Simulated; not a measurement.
Take a crystal in which Te has been replaced by S on all its sites, with the cell rescaled by a rough guess (in some cases also distorted within its space group) and nothing relaxed:

```xyz
3
Lattice="0.0000 4.0700 4.0700 4.0700 0.0000 4.0700 4.0700 4.0700 0.0000" Properties=species:S:1:pos:R:3 pbc="T T T"
K     2.0350    2.0350    2.0350
K     6.1050    6.1050    6.1050
S     0.0000    0.0000    0.0000
```

These are results of DFT PBE, scalar-relativistic, plane waves, PAW, not measurements.

Cutoff 420 eV; k points 6×6×6 on the computed 3-atom cell (Γ-centred); Gaussian smearing, width 0.02 eV; no spin polarisation.

Q: Will this cell want to expand or contract, and how hard?

A: The pressure is -2.7 GPa (positive in compression), so the cell would contract.

Q: Is it a metal on this mesh?

A: No: the gap is 1.70 eV, the least direct gap 1.73 eV.

Q: What is its energy against the elements in their standard states?

A: -0.968 eV/atom at this unrelaxed geometry, with the elements in the same functional.

Time and hardware: 3 timed runs behind this needed 4.4 to 25 s of wall time each, on 1 to 10 threads of Intel Xeon Platinum 8259CL (Skylake/Cascade Lake), where recorded. Of these: PBE single point, 5.8 s on one thread. Some hosts were shared with other jobs. The program was a development build.
